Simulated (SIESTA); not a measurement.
# TlBiTe2 under changes of volume

One of the cells (33.502 Å³/atom); the others are scaled copies at fixed shape and fractional positions:

```
CELL_PARAMETERS angstrom
2.24814 1.29796 7.65416
-2.24814 1.29796 7.65416
0.00000 -2.59593 7.65416
ATOMIC_POSITIONS crystal
Bi 0.50000 0.50000 0.50000
Tl 0.00000 0.00000 0.00000
Te 0.25000 0.25000 0.25000
Te 0.75000 0.75000 0.75000
```

- Program: SIESTA 5.4.2
- Functional: PBEsol
- Potentials or basis: PseudoDojo 0.4 standard (PBEsol files)
- Basis: DZP (energy shift 0.003 Ry; two zetas on semicore shells)
- Grid cutoff: 500 Ry
- Energy shift: 0.003 Ry
- k mesh: 7 × 7 × 7
- Occupations: fermi-dirac, width 0.05 eV
- Spin: no spin polarisation

```csv
volume (Å³/atom),energy over the lowest point (meV/atom),pressure (GPa),gap on the mesh (eV),largest force (eV/Å)
32.135,5.69,1.7,0.13,0.621
32.819,0.66,0.6,0.19,0.671
33.502,0.00,-0.3,0.24,0.716
34.870,?,?,?,?
35.553,19.09,-2.6,0.37,0.829
```

Task: What does the run at 34.870 Å³/atom give?

Result: Energy over the lowest point 9.57 meV/atom; pressure -1.9 GPa; gap on the mesh 0.33 eV; largest force 0.796 eV/Å.

Worked out: A Birch-Murnaghan fit of order 2 (a polynomial in V^(-2/3)) to the other rows has its minimum at 33.29 Å³/atom with B0 = V·E''(V) = 45 GPa at fixed shape and positions, which overstates the stiffness. It gives 9.52 meV/atom at 34.870 Å³/atom, against the run's 9.57, and -dE/dV = -1.9 GPa, against -1.9. A straight line through the other rows of the gap, of slope 2.34 eV per unit of ln V (its deformation potential), gives 0.33 eV, against the run's 0.33.

Energies are extrapolated to zero smearing.

Caveats: spin-orbit coupling is left out, which as a rule narrows the gap of such compounds by several tenths of an eV; an odd mesh through Γ misses points on the zone boundary, where band edges often lie; the cell's inner coordinates are idealised or old, which leaves forces on the atoms; the basis of atomic orbitals isn't converged, which shifts pressures, moduli and gaps.

Cost: 5 timed runs behind this (PBEsol single point; inputs of 4 atoms) took 5.4 to 6.6 min of wall time each (median 6.3 min), on one thread of Intel Xeon Platinum 8259CL (Skylake/Cascade Lake). Launch command of the longest: `siesta TlBiTe2.fdf > TlBiTe2.out 2>&1`. The hosts were shared, so the times are rough.
